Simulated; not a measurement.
# NiSe (P6_3/mmc): one cell, many starting occupations

Aim: start the open shells of NiSe (P6_3/mmc) from different occupation matrices at one fixed cell, and see in which states the SCF ends. Cell and atoms stay fixed.

Program: an electronic-structure code. Level of theory: DFT PBEsol+U (U_eff = 1 eV on Ni d), plane waves, PAW. These are calculated values, not measurements.

**1. Starting point**

Symmetry: P6_3/mmc, No. 194, hexagonal system. Conventional cell: a = 3.661 Å, b = 3.661 Å, c = 5.356 Å, α = 90.00°, β = 90.00°, γ = 120.00°. Ni (site symmetry -3m) is surrounded by 6 Se at 2.50 Å and 2 Ni at 2.68 Å. Around Se (site symmetry -6m2) lie 6 Ni at 2.50 Å.

Structure file:

```cif
data_structure
_symmetry_space_group_name_H-M 'P 1'
_symmetry_Int_Tables_number 1
_cell_length_a 3.6613
_cell_length_b 3.6613
_cell_length_c 5.3562
_cell_angle_alpha 90.000
_cell_angle_beta 90.000
_cell_angle_gamma 120.000
_cell_volume 62.18
loop_
_atom_site_label
_atom_site_type_symbol
_atom_site_fract_x
_atom_site_fract_y
_atom_site_fract_z
_atom_site_occupancy
Ni1 Ni 0.00000 0.00000 0.00000 1
Ni2 Ni 0.00000 0.00000 0.50000 1
Se1 Se 0.33333 0.66667 0.25000 1
Se2 Se 0.66667 0.33333 0.75000 1
```

Magnetic order typed: opposed in the cell.

The runs: from atoms, symmetry kept, no search; natural orbitals of the symmetric run, filled by rank; random orbitals: single harmonics, first filling; random orbitals: fully mixed, first filling; random orbitals: drawn by pairs, first filling; from atoms, default search.

**2. From atoms, symmetry kept, no search**

Contents of input.yaml:

```yaml
crystal:
  lattice:
    - [3.66130116, 0.0, 0.0]
    - [-1.83065058, 3.17077982, 0.0]
    - [0.0, 0.0, 5.35620095]
  atoms:
    - { symbol: Ni, position: [0.0, 0.0, 0.0], spin: 2.0 }
    - { symbol: Ni, position: [0.0, 0.0, 0.5], spin: -2.0 }
    - { symbol: Se, position: [0.3333333333, 0.6666666667, 0.25] }
    - { symbol: Se, position: [0.6666666667, 0.3333333333, 0.75] }
basis:
  ecutwfc: 420
  ecutrho_ratio: 4
kpoints:
  mp_grid: { grid: [6, 6, 4] }
hamiltonian:
  xc: pbesol
  hubbard:
    sites: [{ site: 0, l: d, u_eff: 1.0 }, { site: 1, l: d, u_eff: 1.0 }]
scf:
  occupations: { method: gaussian, width: 0.05 }
  lower_state_search: "off"
  max_iter: 150
output:
  forces: true
  stress: true
  eigenvalues: true
  populations: true
  hubbard: { sites: [{ site: 0, l: d }, { site: 1, l: d }] }
magnetization:
  spin_polarized: true
```

Run with:

```sh
$ dft run input.yaml --threads 2 --pin off --max-ram 3072MiB --backend cpu --events-out ev --progress --plain --runs-dir out
```

What it wrote, cut to the lines that bear on the results:

```text
Warning: RAYON_NUM_THREADS=2 ignored (pool sized by the plan → 2); use --threads N
Ni: projections on atomic orbitals take those of the free atom [Ne] 3s2 3p6 3d8 4s2, of charge +0.00 (hamiltonian.pseudopotentials.projection_atoms); the dataset's partial waves leave at most 1.6e-6 of an orbital's norm unspanned inside its sphere
Se: projections on atomic orbitals take those of the free atom [Ar] 3d10 4s2 4p4, of charge +0.00 (hamiltonian.pseudopotentials.projection_atoms); the dataset's partial waves leave at most 2.3e-6 of an orbital's norm unspanned inside its sphere
[...]
Pseudopotentials: kind: paw
Pseudopotential: Ni, paw, valence charge 18, recommended cutoff 420 eV (normal), Ni.paw
[...]
  spilling = 0.006094 (of n_electrons = 68.000000)
--- Occupation matrices: 2 shells (run DFT+U table (all-electron-ortho-atomic); ε = 1.34e-3) ---
  Ni0 d_3D: site group D3d (-3m)
  Ni0 d_3D up     Tr n = 4.5897  λ = 0.854 0.854 0.951 0.965 0.965  [2× xz 0.29 Eg(1.00) | z2 1.00 A1g(1.00) | 2× x2-y2 0.29 Eg(1.00)]
  Ni0 d_3D dn     Tr n = 4.2781  λ = 0.702 0.702 0.945 0.965 0.965  [2× xz 0.32 Eg(1.00) | z2 1.00 A1g(1.00) | 2× x2-y2 0.32 Eg(1.00)]
  Ni1 d_3D: site group D3d (-3m)
  Ni1 d_3D up     Tr n = 4.2781  λ = 0.702 0.702 0.945 0.965 0.965  [2× xz 0.32 Eg(1.00) | z2 1.00 A1g(1.00) | 2× x2-y2 0.32 Eg(1.00)]
  Ni1 d_3D dn     Tr n = 4.5897  λ = 0.854 0.854 0.951 0.965 0.965  [2× xz 0.29 Eg(1.00) | z2 1.00 A1g(1.00) | 2× x2-y2 0.29 Eg(1.00)]
  Tr n, λ and their labels are of the run-group-symmetrised matrices; stabiliser: 24 of 48 elements of G0×{1,Θ} (closed), max defect 6.5e-6 at τ = 2.8e-4
```

Wall time 6.1 s (2 threads of Arm Neoverse V2, shared host); peak memory 0.47 GiB.

It ends with no gap, pressure -6.1 GPa, moments in spheres Ni 0.31, -0.31 μB, largest force component 0.00 eV/Å, 12 symmetry operations imposed.

The shells' filling, with natural orbitals sorted by occupation:

```tsv
shell	channel	electrons	over 0.8	0.2 to 0.8	under 0.2
Ni 3d (atom 1)	up	4.59	5	0	0
Ni 3d (atom 1)	down	4.28	3	2	0
Ni 3d (atom 2)	up	4.28	3	2	0
Ni 3d (atom 2)	down	4.59	5	0	0
```

**3. Natural orbitals of the symmetric run, filled by rank**

Changes to input.yaml since step 2:

```diff
@@ -18,3 +18,35 @@
   hubbard:
-    sites: [{ site: 0, l: d, u_eff: 1.0 }, { site: 1, l: d, u_eff: 1.0 }]
+    sites:
+      - { site: 0, l: d, u_eff: 1.0, starting_ns: [{ spin: up, occupation_matrix: s0up }, { spin: down, occupation_matrix: s0down }] }
+      - { site: 1, l: d, u_eff: 1.0, starting_ns: [{ spin: up, occupation_matrix: s1up }, { spin: down, occupation_matrix: s1down }] }
+    occupation_matrices:
+      s0up:
+        matrix:
+          - [0.97, 0.0, 0.0, 0.0, 0.0]
+          - [0.0, 0.97, 0.0, 0.0, 0.0]
+          - [0.0, 0.0, 0.97, 0.0, 0.0]
+          - [0.0, 0.0, 0.0, 0.97, 0.0]
+          - [0.0, 0.0, 0.0, 0.0, 0.97]
+      s0down:
+        matrix:
+          - [0.97, 0.0, 0.0, 0.0, 0.0]
+          - [0.0, 0.36328, 0.0, 0.0, -0.45637]
+          - [0.0, 0.0, 0.36328, -0.45637, 0.0]
+          - [0.0, 0.0, -0.45637, 0.62672, 0.0]
+          - [0.0, -0.45637, 0.0, 0.0, 0.62672]
+      s1up:
+        matrix:
+          - [0.97, 0.0, 0.0, 0.0, 0.0]
+          - [0.0, 0.36328, 0.0, 0.0, 0.45637]
+          - [0.0, 0.0, 0.36328, 0.45637, 0.0]
+          - [0.0, 0.0, 0.45637, 0.62672, 0.0]
+          - [0.0, 0.45637, 0.0, 0.0, 0.62672]
+      s1down:
+        matrix:
+          - [0.97, 0.0, 0.0, 0.0, 0.0]
+          - [0.0, 0.97, 0.0, 0.0, 0.0]
+          - [0.0, 0.0, 0.97, 0.0, 0.0]
+          - [0.0, 0.0, 0.0, 0.97, 0.0]
+          - [0.0, 0.0, 0.0, 0.0, 0.97]
+    ns_hold: { iters: 10 }
 scf:
@@ -29,2 +61,6 @@
   hubbard: { sites: [{ site: 0, l: d }, { site: 1, l: d }] }
+  write_density: true
+  write_potential: true
+  elf: true
+  volumetric_format: npy
 magnetization:
```

The typed matrices put 0.97 on the chosen orbitals and 0.02 on the others, and are held for 10 cycles.

Run with:

```sh
$ dft run input.yaml --threads 2 --pin off --max-ram 3072MiB --backend cpu --events-out ev --progress --plain --runs-dir out
```

What it wrote, cut to the lines that bear on the results:

```text
Warning: RAYON_NUM_THREADS=2 ignored (pool sized by the plan → 2); use --threads N
Ni: projections on atomic orbitals take those of the free atom [Ne] 3s2 3p6 3d8 4s2, of charge +0.00 (hamiltonian.pseudopotentials.projection_atoms); the dataset's partial waves leave at most 1.6e-6 of an orbital's norm unspanned inside its sphere
Se: projections on atomic orbitals take those of the free atom [Ar] 3d10 4s2 4p4, of charge +0.00 (hamiltonian.pseudopotentials.projection_atoms); the dataset's partial waves leave at most 2.3e-6 of an orbital's norm unspanned inside its sphere
[...]
[... 1 set-up line as earlier in the session ...]
[...]
WARN: hamiltonian.hubbard: on 2 of 4 specified blocks the occupation matrix of this SCF's result fails the test of the specified filling. At site 0 ↓ (sites count from 0 in the list of atoms of the cell that this SCF solves) the least filled combination of the orbitals specified full has [...]
  Ni1 d_3D: site group D3d (-3m)
  Ni1 d_3D up     Tr n = 4.2781  λ = 0.702 0.702 0.945 0.965 0.965  [2× xz 0.32 Eg(1.00) | z2 1.00 A1g(1.00) | 2× x2-y2 0.32 Eg(1.00)]
  Ni1 d_3D dn     Tr n = 4.5897  λ = 0.854 0.854 0.951 0.965 0.965  [2× xz 0.29 Eg(1.00) | z2 1.00 A1g(1.00) | 2× x2-y2 0.29 Eg(1.00)]
  specified occupation → Ni1 d_3D up: matrix, ‖Δ‖_F = 0.9650, Tr Δ = -1.3281, displaced = 0.7002, d_λ = 0.9650; orbital distance = 0.0011
  specified occupation → Ni1 d_3D dn: matrix, ‖Δ‖_F = 0.1655, Tr Δ = +0.2603, displaced = 0.1302, d_λ = 0.1655; orbital distance = 0.0000
  Tr n, λ and their labels are of the run-group-symmetrised matrices; stabiliser: 24 of 48 elements of G0×{1,Θ} (closed), max defect 6.7e-6 at τ = 2.9e-4
```

Run time: 10 s. Hardware: 2 threads of Arm Neoverse V2, shared host; peak memory 0.47 GiB.

Result: no gap, pressure -6.1 GPa, moments in spheres Ni 0.31, -0.31 μB, largest force component 0.00 eV/Å, 12 symmetry operations imposed. The program reports that the typed filling wasn't kept.

The shells' filling, with natural orbitals sorted by occupation:

```tsv
shell	channel	electrons	over 0.8	0.2 to 0.8	under 0.2
Ni 3d (atom 1)	up	4.59	5	0	0
Ni 3d (atom 1)	down	4.28	3	2	0
Ni 3d (atom 2)	up	4.28	3	2	0
Ni 3d (atom 2)	down	4.59	5	0	0
```

Density in a lattice plane of the grid's cell (edges 3.66 and 5.36 Å, at 0.000 of the third edge), which holds Ni.

Values in e/Å³, 12 rows by 8 columns:
```
12.87  3.43  0.41  0.21  0.19  0.21  0.40  3.43
 0.73  0.42  0.26  0.28  0.32  0.28  0.26  0.42
 0.26  0.23  0.24  0.33  0.40  0.33  0.24  0.23
 0.63  0.39  0.26  0.28  0.32  0.28  0.26  0.39
13.15  3.45  0.40  0.21  0.19  0.21  0.40  3.46
55.50 11.32  0.61  0.18  0.14  0.18  0.61 11.32
13.15  3.46  0.40  0.21  0.19  0.21  0.40  3.45
 0.63  0.39  0.26  0.28  0.32  0.28  0.26  0.39
 0.26  0.23  0.24  0.33  0.40  0.33  0.24  0.23
 0.73  0.42  0.26  0.28  0.32  0.28  0.26  0.42
12.87  3.43  0.40  0.21  0.19  0.21  0.41  3.43
60.81 12.22  0.63  0.18  0.14  0.18  0.63 12.22
```
Columns run along the first of these edges and rows up along the second, over one cell in 8 and 12 even steps from the bottom left corner. Atoms in the plane (fractional): Ni at (0.00, 0.00), Ni at (0.00, 0.50).

ELF in the same plane.

Ten even steps from ' ' (0.15) to '@' (0.73):
```
##++--..    ..........    ..--++
--::..    ..----==----..    ..::
..      ..--++******++--..      
      ..--++####%%####++--..    
    ..::--**##%%%%%%##**--::..  
      ..--++####%%####++--..    
..      ..--++******++--..      
--::..    ..----==----..    ..::
##++--..    ..........    ..--++
@@##==..                  ..==##
##++--..    ..........    ..--++
--::..    ..----==----..    ..::
..      ..--++******++--..      
      ..--++####%%####++--..    
    ..::--**##%%%%%%##**--::..  
      ..--++####%%####++--..    
..      ..--++******++--..      
--::..    ..----==----..    ..::
##++--..    ..........    ..--++
@@##==::                  ::==##
```
Columns run along the first of these edges and rows up along the second, over one cell in 16 and 20 even steps from the bottom left corner. Atoms in the plane (fractional): Ni at (0.00, 0.00), Ni at (0.00, 0.50).

Both are smooth fields of the valence electrons: close to the nuclei they are not physical.

Spin density (up less down) in a lattice plane of the grid's cell (edges 3.66 and 5.36 Å, at 0.000 of the third edge), which holds Ni.

Ten even steps from '0' (-1.21 e/Å³) to '9' (1.33 e/Å³):
```
7654444444444456
5544444444444445
4444444444444444
4444444444444444
4444444444444444
4444444444444444
4444444444444444
4444444444444444
2344444444444443
0134444444444431
2344444444444443
4444444444444444
4444444444444444
4444444444444444
4444444444444444
4444444444444444
4444444444444444
5544444444444445
7654444444444456
9754444444444457
```
Columns run along the first of these edges and rows up along the second, over one cell in 16 and 20 even steps from the bottom left corner. Atoms in the plane (fractional): Ni at (0.00, 0.00), Ni at (0.00, 0.50).

Outside the cores ELF peaks at 0.79 in the shell around Se, 0.8 Å from Se.

ELF in the plane through atom 1 (Ni) and two of its nearest Se neighbours, 7.2 Å on a side, that atom in the middle and its first bond to the right.

Ten even steps from ' ' (0.08) to '@' (0.79):
```
##%%@@@@%%==........==**####**==::......::::::::..
%%@@@@@@%%**::..::++%%@@@@@@@@%%**::..............
%%@@@@%%##==....--##@@%%====##@@%%--..::==**==::..
==******==::    --##@@**::..**@@%%--..::**%%++::..
..::::..        ::**@@@@####@@@@##--..::------....
..........      ..==##@@@@@@@@##==................
..::++****++--......::--======::....--++****++--..
==##@@@@@@@@%%++::..............::++%%@@@@@@@@##==
##@@@@**++%%@@%%--..::======::..--%%@@%%++**%%@@**
##@@**::..++@@@@==..::**@@**::..==@@@@++..::**@@##
**@@%%**++%%@@%%--..::======::..--%%@@%%++**@@@@##
==##@@@@@@@@%%++::..............::++%%@@@@@@@@##==
..--++****++--....::======--::......--++****++::..
................==##@@@@@@@@##==..      ..........
....------::..--##@@@@####@@@@**::        ..::::..
..::++%%**::..--%%@@**..::**@@##--    ::==******==
..::==**==::..--%%@@##====%%@@##--....==##%%@@@@%%
..............::**%%@@@@@@@@%%++::..::**%%@@@@@@%%
..::::::::......::==**####**==........==%%@@@@%%##
```
Atoms in the plane (Å from the middle): Se (0.2, 2.5), Se (-2.5, 0.0), Ni (2.7, 2.5), Se (2.5, 0.0), Ni (0.0, 0.0), Se (-0.2, -2.5), Ni (-2.7, -2.5).

**4. Random orbitals: single harmonics, first filling**

Changes to input.yaml since step 3:

```diff
@@ -32,6 +32,6 @@
           - [0.97, 0.0, 0.0, 0.0, 0.0]
-          - [0.0, 0.36328, 0.0, 0.0, -0.45637]
-          - [0.0, 0.0, 0.36328, -0.45637, 0.0]
-          - [0.0, 0.0, -0.45637, 0.62672, 0.0]
-          - [0.0, -0.45637, 0.0, 0.0, 0.62672]
+          - [0.0, 0.97, 0.0, 0.0, 0.0]
+          - [0.0, 0.0, 0.02, 0.0, 0.0]
+          - [0.0, 0.0, 0.0, 0.02, 0.0]
+          - [0.0, 0.0, 0.0, 0.0, 0.97]
       s1up:
@@ -39,6 +39,6 @@
           - [0.97, 0.0, 0.0, 0.0, 0.0]
-          - [0.0, 0.36328, 0.0, 0.0, 0.45637]
-          - [0.0, 0.0, 0.36328, 0.45637, 0.0]
-          - [0.0, 0.0, 0.45637, 0.62672, 0.0]
-          - [0.0, 0.45637, 0.0, 0.0, 0.62672]
+          - [0.0, 0.02, 0.0, 0.0, 0.0]
+          - [0.0, 0.0, 0.02, 0.0, 0.0]
+          - [0.0, 0.0, 0.0, 0.97, 0.0]
+          - [0.0, 0.0, 0.0, 0.0, 0.97]
       s1down:
@@ -50,3 +50,3 @@
           - [0.0, 0.0, 0.0, 0.0, 0.97]
-    ns_hold: { iters: 10 }
+    ns_hold: { iters: 12 }
 scf:
```

The typed matrices put 0.97 on the chosen orbitals and 0.02 on the others, and are held for 12 cycles.

Run with:

```sh
$ dft run input.yaml --threads 2 --pin off --max-ram 3072MiB --backend cpu --events-out ev --progress --plain --runs-dir out
```

What it wrote, cut to the lines that bear on the results:

```text
Warning: crystal.symmetry: narrowed to the stabiliser of the occupation matrices — unitary ops 12 → 4, anti-unitary 12 → 0; lowered by the specified shells (site 0, l: d), (site 1, l: d); largest admitted image defect 8.9e-16, smallest excluded 7.1e-1 — at a splitting's scale: the group [...]
Warning: RAYON_NUM_THREADS=2 ignored (pool sized by the plan → 2); use --threads N
Ni: projections on atomic orbitals take those of the free atom [Ne] 3s2 3p6 3d8 4s2, of charge +0.00 (hamiltonian.pseudopotentials.projection_atoms); the dataset's partial waves leave at most 1.6e-6 of an orbital's norm unspanned inside its sphere
[...]
WARN: hamiltonian.hubbard: on 2 of 4 specified blocks the occupation matrix of this SCF's result fails the test of the specified filling. At site 0 ↓ (sites count from 0 in the list of atoms of the cell that this SCF solves) the least filled combination of the orbitals specified full has [...]
  specified occupation → Ni0 d_3D dn: matrix, ‖Δ‖_F = 1.1959, Tr Δ = -1.3281, displaced = 0.9627, d_λ = 0.9650; orbital distance = 1.4142
  Ni1 d_3D: site group D3d (-3m)
  Ni1 d_3D up     Tr n = 4.2781  λ = 0.702 0.702 0.945 0.965 0.965  [2× xz 0.32 Eg(1.00) | z2 1.00 A1g(1.00) | 2× xy 0.32 Eg(1.00)]
  Ni1 d_3D dn     Tr n = 4.5897  λ = 0.854 0.854 0.951 0.965 0.965  [2× yz 0.29 Eg(1.00) | z2 1.00 A1g(1.00) | 2× x2-y2 0.29 Eg(1.00)]
  specified occupation → Ni1 d_3D up: matrix, ‖Δ‖_F = 1.1368, Tr Δ = -1.3281, displaced = 0.9258, d_λ = 0.9650; orbital distance = 1.2031
  specified occupation → Ni1 d_3D dn: matrix, ‖Δ‖_F = 0.1655, Tr Δ = +0.2603, displaced = 0.1302, d_λ = 0.1655; orbital distance = 0.0000
  Tr n, λ and their labels are of the run-group-symmetrised matrices; stabiliser: 24 of 48 elements of G0×{1,Θ} (closed), max defect 4.6e-6 at τ = 1.1e-4
```

Wall time 23 s (2 threads of Arm Neoverse V2, shared host); peak memory 0.56 GiB.

It ends with no gap, pressure -6.1 GPa, moments in spheres Ni 0.31, -0.31 μB, largest force component 0.00 eV/Å, 4 symmetry operations imposed. The program reports that the typed filling wasn't kept.

The shells' filling, with natural orbitals sorted by occupation:

```tsv
shell	channel	electrons	over 0.8	0.2 to 0.8	under 0.2
Ni 3d (atom 1)	up	4.59	5	0	0
Ni 3d (atom 1)	down	4.28	3	2	0
Ni 3d (atom 2)	up	4.28	3	2	0
Ni 3d (atom 2)	down	4.59	5	0	0
```

Density in a lattice plane of the grid's cell (edges 3.66 and 5.36 Å, at 0.000 of the third edge), which holds Ni.

Ten even steps from ' ' (0.14 e/Å³) to '@' (60.81 e/Å³):
```
++--..                      ..--
..                              
                                
                                
                                
                                
                                
..                              
++--..                      ..--
@@++..                      ..++
++--..                      ..--
..                              
                                
                                
                                
                                
                                
..                              
++--..                      ..--
@@**..                      ..**
```
Columns run along the first of these edges and rows up along the second, over one cell in 16 and 20 even steps from the bottom left corner. Atoms in the plane (fractional): Ni at (0.00, 0.00), Ni at (0.00, 0.50).

ELF in the same plane.

Ten even steps from '0' (0.15) to '9' (0.73):
```
7531001111100135
3210013343310012
1000135666531000
0001357787753100
0012367888763210
0001357787753100
1000135666531000
3210013343310012
7531001111100135
9741000000000147
7531001111100135
3210013343310012
1000135666531000
0001357787753100
0012367888763210
0001357787753100
1000135666531000
3210013343310012
7531001111100135
9742000000000247
```
Columns run along the first of these edges and rows up along the second, over one cell in 16 and 20 even steps from the bottom left corner. Atoms in the plane (fractional): Ni at (0.00, 0.00), Ni at (0.00, 0.50).

Both are smooth fields of the valence electrons: close to the nuclei they are not physical.

Spin density (up less down) in a lattice plane of the grid's cell (edges 3.66 and 5.36 Å, at 0.000 of the third edge), which holds Ni.

Ten even steps from ' ' (-1.21 e/Å³) to '@' (1.33 e/Å³):
```
##**++======================++**
++++==========================++
================================
================================
================================
================================
================================
================================
::--==========================--
  ..--======================--..
::--==========================--
================================
================================
================================
================================
================================
================================
++++==========================++
##**++======================++**
@@##++======================++##
```
Columns run along the first of these edges and rows up along the second, over one cell in 16 and 20 even steps from the bottom left corner. Atoms in the plane (fractional): Ni at (0.00, 0.00), Ni at (0.00, 0.50).

Outside the cores ELF peaks at 0.79 in the shell around Se, 0.8 Å from Se.

ELF in the plane through atom 1 (Ni) and two of its nearest Se neighbours, 7.2 Å on a side, that atom in the middle and its first bond to the right.

Ten even steps from ' ' (0.08) to '@' (0.79):
```
##%%@@@@%%==........==**####**==::......::::::::..
%%@@@@@@%%**::..::++%%@@@@@@@@%%**::..............
%%@@@@%%##==....--##@@%%====##@@%%--..::==**==::..
==******==::    --##@@**::..**@@%%--..::**%%++::..
..::::..        ::**@@@@####@@@@##--..::------....
..........      ..==##@@@@@@@@##==................
..::++****++--......::--======::....--++****++--..
==##@@@@@@@@%%++::..............::++%%@@@@@@@@##==
##@@@@**++%%@@%%--..::======::..--%%@@%%++**%%@@**
##@@**::..++@@@@==..::**@@**::..==@@@@++..::**@@##
**@@%%**++%%@@%%--..::======::..--%%@@%%++**@@@@##
==##@@@@@@@@%%++::..............::++%%@@@@@@@@##==
..--++****++--....::======--::......--++****++::..
................==##@@@@@@@@##==..      ..........
....------::..--##@@@@####@@@@**::        ..::::..
..::++%%**::..--%%@@**..::**@@##--    ::==******==
..::==**==::..--%%@@##====%%@@##--....==##%%@@@@%%
..............::**%%@@@@@@@@%%++::..::**%%@@@@@@%%
..::::::::......::==**####**==........==%%@@@@%%##
```
Atoms in the plane (Å from the middle): Se (0.2, 2.5), Se (-2.5, 0.0), Ni (2.7, 2.5), Se (2.5, 0.0), Ni (0.0, 0.0), Se (-0.2, -2.5), Ni (-2.7, -2.5).

[end of part 1 of 3]
